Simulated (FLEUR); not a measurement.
# SiRu (Pm-3m) in FLEUR: notebook

Aim: see how the results for SiRu move with the level of theory and the settings. Levels: revPBE+U, Wu-Cohen GGA+U. Tasks: density of states, single point.

Everything below comes from runs of FLEUR MaX-R8.1 (later development tree). Logs are shortened: lines on timing, memory, paths and dates and some standing lists are left out, and cuts for length are marked.

## Step 1: The crystal as given

It takes space group Pm-3m (No. 221, cubic). Conventional cell: a = 2.916 Å, b = 2.916 Å, c = 2.916 Å, α = 90.00°, β = 90.00°, γ = 90.00°. Ru (site symmetry m-3m) has 8 Si at 2.53 Å as nearest neighbours. Si (site symmetry m-3m) has 8 Ru at 2.53 Å as nearest neighbours.

The cell comes from a database or a generator and needn't be the stable form of this composition.

## Step 2: Density of states, revPBE+U (atoms moved at random, drawn with an rms of 0.1 Å)

Input file inp.xml:

```xml
<?xml version="1.0" encoding="UTF-8" standalone="no"?>
<fleurInput fleurInputVersion="0.39">
   <comment>
      SiRu                                                                                                
   </comment>
   <calculationSetup>
      <cutoffs Kmax="4.5" Gmax="22.5" GmaxXC="22.5" numbands="0"/>
      <scfLoop itmax="100" minDistance="0.0002" maxIterBroyd="50" imix="Anderson" alpha="0.05" precondParam="0.0" spinf="2.0" sdNocoIR="T"/>
      <coreElectrons ctail="T" frcor="F" kcrel="0" coretail_lmax="0"/>
      <xcFunctional name="rpbe" relativisticCorrections="F"/>
      <magnetism jspins="1"/>
      <soc l_soc="F" theta="0.0" phi="0.0" spav="F"/>
      <expertModes spex="0" secvar="F"/>
      <geometryOptimization l_f="F" forcealpha="1.0" forcemix="BFGS" epsdisp="0.00001" epsforce="0.00001"/>
      <ldaU l_linMix="F" mixParam="0.05" spinf="1.0"/>
   </calculationSetup>
   <cell>
      <bzIntegration valenceElectrons="28.0" mode="hist" fermiSmearingEnergy="0.00734986">
         <kPointListSelection listName="default-1"/>
         <!-- k-points included here -->
         <xi:include xmlns:xi="http://www.w3.org/2001/XInclude" href="kpts.xml"> </xi:include>
      </bzIntegration>
      <!-- symmetry operations included here -->
      <xi:include xmlns:xi="http://www.w3.org/2001/XInclude" href="sym.xml"> </xi:include>
      <bulkLattice scale="1.0">
         <bravaisMatrix>
[... 32 lines left out ...]
         </electronConfig>
         <energyParameters s="3" p="3" d="3" f="4"/>
         <lo type="SCLO" l="0" n="2" eDeriv="0"/>
         <lo type="SCLO" l="1" n="2" eDeriv="0"/>
         <lo type="SCLO" l="2" n="3" eDeriv="2"/>
         <lo type="SCLO" l="3" n="4" eDeriv="2"/>
      </species>
   </atomSpecies>
   <atomGroups>
      <atomGroup species="Ruthenium (Ru)">
         <relPos label="                   1">.0343710000 -.0011170000 .0103240000</relPos>
         <force calculate="T" relaxXYZ="TTT"/>
      </atomGroup>
      <atomGroup species="Silicon (Si)">
         <relPos label="                   2">-.4970250000 .4945560000 -.4906070000</relPos>
         <force calculate="T" relaxXYZ="TTT"/>
      </atomGroup>
   </atomGroups>
   <output dos="F" band="F" slice="F">
      <checks vchk="F" cdinf="F"/>
      <bandDOS minEnergy="-.5*Htr" maxEnergy="0.5*Htr" sigma="0.015" storeEVData="T"/>
      <vacuumDOS vacdos="F" integ="F" star="F" nstars="0" locx1="0.0" locy1="0.0" locx2="0.0" locy2="0.0" nstm="0" tworkf="0.0"/>
      <unfoldingBand unfoldBand="F" supercellX="1" supercellY="1" supercellZ="1"/>
      <plotting iplot="0" polar="F">
         <plot TwoD="T" vec1="  1.0  0.0  0.0" vec2="  0.0  1.0  0.0" vec3="  0.0  0.0  1.0" zero="  0.0  0.0  0.0" file="plot"/>
      </plotting>
      <chargeDensitySlicing numkpt="0" minEigenval="0.0" maxEigenval="0.0" nnne="0" pallst="F"/>
      <specialOutput eonly="F"/>
      <moessbauerParams electricFieldGradient="T" isomerShift="T" coreHyperfine="T" valenceHyperfine="T"/>
      <magneticCircularDichroism mcd="F" energyLo="-10.0" energyUp="0.0"/>
   </output>
  <!-- We include the file relax.xml here to enable relaxations (see documentation) -->
  <xi:include xmlns:xi="http://www.w3.org/2001/XInclude" href="relax.xml"> <xi:fallback/> </xi:include>
</fleurInput>
```

Input file crystal.txt:

```
SiRu
&input cartesian=F /
2.9161240700  0.0000000000  0.0000000000
0.0000000000  2.9161240700  0.0000000000
0.0000000000  0.0000000000  2.9161240700
1.8897261246
1.0 1.0 1.0

2
44 0.0343710000  -0.0011170000  0.0103240000
14 0.5029750000  0.4945560000  0.5093930000

&kpt div1=6 div2=6 div3=6 gamma=T /
```

Input file inp.xml (dos):

```
<?xml version="1.0" encoding="UTF-8" standalone="no"?>
<fleurInput fleurInputVersion="0.39">
   <comment>
      SiRu                                                                                                
   </comment>
   <calculationSetup>
      <cutoffs Kmax="4.5" Gmax="22.5" GmaxXC="22.5" numbands="0"/>
      <scfLoop itmax="100" minDistance="0.0002" maxIterBroyd="50" imix="Anderson" alpha="0.05" precondParam="0.0" spinf="2.0" sdNocoIR="T"/>
      <coreElectrons ctail="T" frcor="F" kcrel="0" coretail_lmax="0"/>
      <xcFunctional name="rpbe" relativisticCorrections="F"/>
      <magnetism jspins="1"/>
      <soc l_soc="F" theta="0.0" phi="0.0" spav="F"/>
      <expertModes spex="0" secvar="F"/>
      <geometryOptimization l_f="F" forcealpha="1.0" forcemix="BFGS" epsdisp="0.00001" epsforce="0.00001"/>
      <ldaU l_linMix="F" mixParam="0.05" spinf="1.0"/>
   </calculationSetup>
   <cell>
      <bzIntegration valenceElectrons="28.0" mode="hist" fermiSmearingEnergy="0.00734986">
         <kPointListSelection listName="default-1"/>
         <!-- k-points included here -->
         <xi:include xmlns:xi="http://www.w3.org/2001/XInclude" href="kpts.xml"> </xi:include>
      </bzIntegration>
      <!-- symmetry operations included here -->
      <xi:include xmlns:xi="http://www.w3.org/2001/XInclude" href="sym.xml"> </xi:include>
      <bulkLattice scale="1.0">
         <bravaisMatrix>
[... 32 lines left out ...]
         </electronConfig>
         <energyParameters s="3" p="3" d="3" f="4"/>
         <lo type="SCLO" l="0" n="2" eDeriv="0"/>
         <lo type="SCLO" l="1" n="2" eDeriv="0"/>
         <lo type="SCLO" l="2" n="3" eDeriv="2"/>
         <lo type="SCLO" l="3" n="4" eDeriv="2"/>
      </species>
   </atomSpecies>
   <atomGroups>
      <atomGroup species="Ruthenium (Ru)">
         <relPos label="                   1">.0343710000 -.0011170000 .0103240000</relPos>
         <force calculate="T" relaxXYZ="TTT"/>
      </atomGroup>
      <atomGroup species="Silicon (Si)">
         <relPos label="                   2">-.4970250000 .4945560000 -.4906070000</relPos>
         <force calculate="T" relaxXYZ="TTT"/>
      </atomGroup>
   </atomGroups>
   <output dos="T" band="F" slice="F">
      <checks vchk="F" cdinf="F"/>
      <bandDOS minEnergy="-0.8*Htr" maxEnergy="0.5*Htr" sigma="0.005" storeEVData="T"/>
      <vacuumDOS vacdos="F" integ="F" star="F" nstars="0" locx1="0.0" locy1="0.0" locx2="0.0" locy2="0.0" nstm="0" tworkf="0.0"/>
      <unfoldingBand unfoldBand="F" supercellX="1" supercellY="1" supercellZ="1"/>
      <plotting iplot="0" polar="F">
         <plot TwoD="T" vec1="  1.0  0.0  0.0" vec2="  0.0  1.0  0.0" vec3="  0.0  0.0  1.0" zero="  0.0  0.0  0.0" file="plot"/>
      </plotting>
      <chargeDensitySlicing numkpt="0" minEigenval="0.0" maxEigenval="0.0" nnne="0" pallst="F"/>
      <specialOutput eonly="F"/>
      <moessbauerParams electricFieldGradient="T" isomerShift="T" coreHyperfine="T" valenceHyperfine="T"/>
      <magneticCircularDichroism mcd="F" energyLo="-10.0" energyUp="0.0"/>
   </output>
  <!-- We include the file relax.xml here to enable relaxations (see documentation) -->
  <xi:include xmlns:xi="http://www.w3.org/2001/XInclude" href="relax.xml"> <xi:fallback/> </xi:include>
</fleurInput>
```

Potentials or basis: all-electron, FLAPW.

Launch:

```console
$ inpgen -f crystal.txt -profile moderate
$ # inp.xml edited to the form shown
$ fleur_MPI
$ fleur_MPI   # second run, on inp.xml (dos)
```

Standard output:

```text
Welcome to FLEUR        (www.flapw.de)
      MaX-Release 8.1          (www.max-centre.eu)

 ========== k-point set info ==========
 Selected k-point list: default-1
 k-point list type: mesh
 6 x 6 x 6
 Number of k points: 112

 ------------Calculation Setup---------------------------
 Number of MPI-tasks      :            1
 Number of PE/node        :            1
 Number of OMP-threads    :            1
 Most efficient MPI parallelization for:
           1           2           4           7           8          14          16          28          56         112
 Additional eigenvalue parallelization possible
 Number of basis functions:          336
 Approximate size of matrices (H+S) per k-point:         0.003 GB
 --------------------------------------------------------
 no density matrix found ... skipping LDA+U
 Reset of history
 Iteration:     1   Distance:      17.34370461 me/bohr^3
 Iteration:     2   Distance:      13.94139645 me/bohr^3
 Iteration:     3   Distance:      12.29381736 me/bohr^3
 Iteration:     4   Distance:       9.66574574 me/bohr^3
 Iteration:     5   Distance:       3.10511185 me/bohr^3
 Iteration:     6   Distance:       1.54979116 me/bohr^3
 Iteration:     7   Distance:       0.41677742 me/bohr^3
 Iteration:     8   Distance:       0.28315162 me/bohr^3
 Iteration:     9   Distance:       0.06884662 me/bohr^3
 Iteration:    10   Distance:       0.05522420 me/bohr^3
 Iteration:    11   Distance:       0.01634192 me/bohr^3
 Iteration:    12   Distance:       0.00313114 me/bohr^3
 Iteration:    13   Distance:       0.00299509 me/bohr^3
 Iteration:    14   Distance:       0.00173414 me/bohr^3
 Iteration:    15   Distance:       0.00097589 me/bohr^3
 Iteration:    16   Distance:       0.00039916 me/bohr^3
 Iteration:    17   Distance:       0.00010488 me/bohr^3

 ********************************************************************
 Run finished successfully
 Stop message:
   all done
 ********************************************************************
```

Wall time 2 min (1 thread of Arm Neoverse V2, shared host); peak memory 0.23 GiB.

What came out:

- Free energy: -131213.3838 eV
- Band gap on the k mesh: none (metal or under the smearing width)
- Valence electrons inside the program's atomic spheres: Ru 14.97; Si 9.37 (radii Ru 2.47, Si 1.85 bohr)

States per cell in windows of 1 eV (zero at the Fermi level; states under -8 eV left out):
```
from (eV)  total  MT:1d   INT  MT:2p  MT:1p  MT:1s  MT:2d
     -8.0   0.50   0.17  0.21   0.07   0.01   0.04   0.00
     -7.0   1.50   0.51  0.62   0.18   0.06   0.09   0.01
     -6.0   1.05   0.56  0.35   0.09   0.03   0.00   0.01
     -5.0   1.11   0.58  0.36   0.09   0.06   0.00   0.01
     -4.0   2.59   1.88  0.50   0.08   0.04   0.04   0.03
```

Eigenvalues of the final occupation matrices:
```csv
site,spin,trace,eigenvalues
atom type 1,1,6.21,1.00 1.01 1.40 1.40 1.40
```

Core levels (eV from the Fermi level):
```tsv
atom	levels
1 Ru	1s1/2 -21923.7, 2s1/2 -3148.6, 2p1/2 -2908.7, 2p3/2 -2777.8, 3s1/2 -551.7, 3p1/2 -458.7, 3p3/2 -436.5, 3d3/2 -272.0, 3d5/2 -267.7
2 Si	1s1/2 -1782.1
```

Caveat: U without spin polarisation on a metal has little footing; the U is typed as a test and isn't derived for this compound.

## Step 3: Single point, Wu-Cohen GGA+U, collinear spin, ferromagnetic start

Input file inp.xml:

```xml
<?xml version="1.0" encoding="UTF-8" standalone="no"?>
<fleurInput fleurInputVersion="0.39">
   <comment>
      SiRu                                                                                                
   </comment>
   <calculationSetup>
      <cutoffs Kmax="2.8" Gmax="11.1" GmaxXC="11.1" numbands="0"/>
      <scfLoop itmax="80" minDistance="0.001" maxIterBroyd="50" imix="Anderson" alpha="0.2" precondParam="0.0" spinf="2.0" sdNocoIR="T"/>
      <coreElectrons ctail="T" frcor="F" kcrel="0" coretail_lmax="0"/>
      <xcFunctional name="wc" relativisticCorrections="F"/>
      <magnetism jspins="2"/>
      <soc l_soc="F" theta="0.0" phi="0.0" spav="F"/>
      <expertModes spex="0" secvar="F"/>
      <geometryOptimization l_f="F" forcealpha="1.0" forcemix="BFGS" epsdisp="0.00001" epsforce="0.00001"/>
      <ldaU l_linMix="F" mixParam="0.05" spinf="1.0"/>
   </calculationSetup>
   <cell>
      <bzIntegration valenceElectrons="28.0" mode="gauss" fermiSmearingEnergy="0.00183747">
         <kPointListSelection listName="default-1"/>
         <!-- k-points included here -->
         <xi:include xmlns:xi="http://www.w3.org/2001/XInclude" href="kpts.xml"> </xi:include>
      </bzIntegration>
      <!-- symmetry operations included here -->
      <xi:include xmlns:xi="http://www.w3.org/2001/XInclude" href="sym.xml"> </xi:include>
      <bulkLattice scale="1.0">
         <bravaisMatrix>
            <row-1>    5.5106758376538787     0.0000000000000000     0.0000000000000000</row-1>
            <row-2>    0.0000000000000000     5.5106758376538787     0.0000000000000000</row-2>
            <row-3>    0.0000000000000000     0.0000000000000000     5.5106758376538787</row-3>
         </bravaisMatrix>
      </bulkLattice>
   </cell>
   <atomSpecies>
      <species name="Ruthenium 1.000" element="Ru" atomicNumber="44">
         <mtSphere radius="2.53" gridPoints="837" logIncrement="0.015"/>
         <atomicCutoffs lmax="7" lnonsphr="5"/>
         <electronConfig flipSpins="F">
            <coreConfig>(1s1/2) (2s1/2) (2p1/2) (2p3/2) (3s1/2) (3p1/2) (3p3/2) (3d3/2) (3d5/2)</coreConfig>
            <valenceConfig>(4s1/2) (4p1/2) (4p3/2) (5s1/2) (4d3/2) (4d5/2)</valenceConfig>
            <stateOccupation state="(5s1/2)" spinUp="0.5" spinDown="0.5"/>
            <stateOccupation state="(4d3/2)" spinUp="1.4" spinDown="1.4"/>
            <stateOccupation state="(4d5/2)" spinUp="2.6" spinDown="1.6"/>
         </electronConfig>
         <energyParameters s="5" p="5" d="4" f="4"/>
         <ldaU l="2" U="3.5" J="0.0" l_amf="F"/>
         <lo type="SCLO" l="0" n="4" eDeriv="0"/>
         <lo type="SCLO" l="1" n="4" eDeriv="0"/>
         <lo type="SCLO" l="1" n="4" eDeriv="1"/>
         <lo type="SCLO" l="3" n="4" eDeriv="2"/>
      </species>
      <species name="Silicon (Si)" element="Si" atomicNumber="14">
         <mtSphere radius="1.89" gridPoints="625" logIncrement="0.018"/>
         <atomicCutoffs lmax="5" lnonsphr="3"/>
         <electronConfig flipSpins="F">
            <coreConfig>(1s1/2)</coreConfig>
            <valenceConfig>(2s1/2) (2p1/2) (2p3/2) (3s1/2) (3p1/2) (3p3/2)</valenceConfig>
            <stateOccupation state="(3p1/2)" spinUp="0.333333" spinDown="0.333333"/>
            <stateOccupation state="(3p3/2)" spinUp="0.666667" spinDown="0.666667"/>
         </electronConfig>
         <energyParameters s="3" p="3" d="3" f="4"/>
         <lo type="SCLO" l="0" n="2" eDeriv="0"/>
         <lo type="SCLO" l="1" n="2" eDeriv="0"/>
         <lo type="SCLO" l="2" n="3" eDeriv="2"/>
         <lo type="SCLO" l="3" n="4" eDeriv="2"/>
      </species>
   </atomSpecies>
   <atomGroups>
      <atomGroup species="Ruthenium 1.000">
         <relPos label="                   1">.0000000000 .0000000000 .0000000000</relPos>
         <force calculate="T" relaxXYZ="TTT"/>
      </atomGroup>
      <atomGroup species="Silicon (Si)">
         <relPos label="                   2">1.000/2.000 1.000/2.000 1.000/2.000</relPos>
         <force calculate="T" relaxXYZ="TTT"/>
      </atomGroup>
   </atomGroups>
   <output dos="F" band="F" slice="F">
      <checks vchk="F" cdinf="F"/>
      <bandDOS minEnergy="-.5*Htr" maxEnergy="0.5*Htr" sigma="0.015" storeEVData="T"/>
      <vacuumDOS vacdos="F" integ="F" star="F" nstars="0" locx1="0.0" locy1="0.0" locx2="0.0" locy2="0.0" nstm="0" tworkf="0.0"/>
      <unfoldingBand unfoldBand="F" supercellX="1" supercellY="1" supercellZ="1"/>
      <plotting iplot="0" polar="F">
         <plot TwoD="T" vec1="  1.0  0.0  0.0" vec2="  0.0  1.0  0.0" vec3="  0.0  0.0  1.0" zero="  0.0  0.0  0.0" file="plot"/>
      </plotting>
      <chargeDensitySlicing numkpt="0" minEigenval="0.0" maxEigenval="0.0" nnne="0" pallst="F"/>
      <specialOutput eonly="F"/>
      <moessbauerParams electricFieldGradient="T" isomerShift="T" coreHyperfine="T" valenceHyperfine="T"/>
      <magneticCircularDichroism mcd="F" energyLo="-10.0" energyUp="0.0"/>
   </output>
  <!-- We include the file relax.xml here to enable relaxations (see documentation) -->
  <xi:include xmlns:xi="http://www.w3.org/2001/XInclude" href="relax.xml"> <xi:fallback/> </xi:include>
</fleurInput>
```

Input file crystal.txt:

```
SiRu
&input cartesian=F /
2.9161240700  0.0000000000  0.0000000000
0.0000000000  2.9161240700  0.0000000000
0.0000000000  0.0000000000  2.9161240700
1.8897261246
1.0 1.0 1.0

2
44 0.0000000000  0.0000000000  0.0000000000 : 1.000
14 0.5000000000  0.5000000000  0.5000000000

&kpt div1=9 div2=9 div3=9 gamma=T /
```

Potentials or basis: all-electron, FLAPW.

Launch:

```console
$ inpgen -f crystal.txt -profile fast
$ # inp.xml edited to the form shown
$ fleur_MPI
```

Standard output:

```text
Welcome to FLEUR        (www.flapw.de)
      MaX-Release 8.1          (www.max-centre.eu)

 ========== k-point set info ==========
 Selected k-point list: default-1
 k-point list type: mesh
 9 x 9 x 9
 Number of k points: 35

 ------------Calculation Setup---------------------------
 Number of MPI-tasks      :            1
 Number of PE/node        :            1
 Number of OMP-threads    :            1
 Most efficient MPI parallelization for:
           1           5           7          35
 Additional eigenvalue parallelization possible
 Number of basis functions:          137
 Approximate size of matrices (H+S) per k-point:         0.000 GB
 --------------------------------------------------------
 no density matrix found ... skipping LDA+U
 Reset of history
 Iteration:     1   Distance:      19.92008650 me/bohr^3
 Iteration:     2   Distance:       9.10678359 me/bohr^3
 Iteration:     3   Distance:       7.41015121 me/bohr^3
 Iteration:     4   Distance:       1.98341370 me/bohr^3
 Iteration:     5   Distance:       0.83385745 me/bohr^3
 Iteration:     6   Distance:       0.37612605 me/bohr^3
 Iteration:     7   Distance:       0.34418548 me/bohr^3
 Iteration:     8   Distance:       0.12942482 me/bohr^3
 Iteration:     9   Distance:       0.08583773 me/bohr^3
 Iteration:    10   Distance:       0.05930674 me/bohr^3
 Iteration:    11   Distance:       0.03980790 me/bohr^3
 Iteration:    12   Distance:       0.03522066 me/bohr^3
 Iteration:    13   Distance:       0.01551471 me/bohr^3
 Iteration:    14   Distance:       0.00310799 me/bohr^3
 Iteration:    15   Distance:       0.00086593 me/bohr^3

 ********************************************************************
 Run finished successfully
 Stop message:
   all done
 ********************************************************************
```

out.xml (last iteration):

```text
<iteration numberForCurrentRun="   15" overallNumber="   15">
         <energyParameters units="Htr">
            <atomicEP atomType="1" spin="1" branch="5s" branchLowest="-2.18" branchHighest="1.92" value="0.2830679306"/>
            <atomicEP atomType="1" spin="1" branch="5p" branchLowest="-1.05" branchHighest="2.57" value="0.4057380274"/>
            <atomicEP atomType="1" spin="1" branch="4d" branchLowest="-9.43" branchHighest="0.64" value="0.3791590270"/>
            <atomicEP atomType="1" spin="1" branch="4f" branchLowest="-9.99" branchHighest="2.35" value="0.6884185927"/>
            <loAtomicEP atomType="1" spin="1" branch="4s" branchLowest="-19.78" branchHighest="-2.18" value="-2.1874620316"/>
            <loAtomicEP atomType="1" spin="1" branch="4p" branchLowest="-15.81" branchHighest="-1.05" value="-1.0895404007"/>
            <loAtomicEP atomType="1" spin="1" branch="4p" branchLowest="-15.81" branchHighest="-1.05" value="-1.0895404007"/>
            <loAtomicEP atomType="1" spin="1" branch="4f" branchLowest="-9.99" branchHighest="2.35" value="0.6884202089"/>
            <atomicEP atomType="2" spin="1" branch="3s" branchLowest="-4.44" branchHighest="2.01" value="0.0249645461"/>
[... 167 lines left out ...]
               (+0.00000,+0.00000) (+0.00000,+0.00000) (+0.00000,+0.00000) (+0.70448,+0.00000) (+0.00000,+0.00000)
               (-0.08955,+0.00000) (+0.00000,+0.00000) (+0.00000,+0.00000) (+0.00000,+0.00000) (+0.61493,+0.00000)
            </densityMatrixFor>
         </ldaUDensityMatrix>
         <ldaUDensityMatrixConvergence>
            <distance spin="1" distance="0.000050"/>
            <distance spin="2" distance="0.000014"/>
         </ldaUDensityMatrixConvergence>
         <densityConvergence units="me/bohr^3">
            <chargeDensity spin="1" distance="0.0007471567"/>
            <chargeDensity spin="2" distance="0.0002638656"/>
            <overallChargeDensity distance="0.0008659289"/>
            <spinDensity distance="0.0007112689"/>
         </densityConvergence>
      </iteration>
```

It took 8.8 s on 1 thread of Arm Neoverse V2, shared host; peak memory 0.05 GiB.

These settings aren't checked as converged (typed here: alpha = 0.2; Kmax = 2.8; minDistance = 0.001): the numbers below hold their error.

Results:

```yaml
Free_energy: -131183.6092 eV
Net_moment: 0.00 μB per cell
Valence_electrons_inside_the_program's_atomic_spheres: Ru 15.20; Si 9.44 (radii Ru 2.53, Si 1.89 bohr)
```

Caveat: the U is typed as a test and isn't derived for this compound.
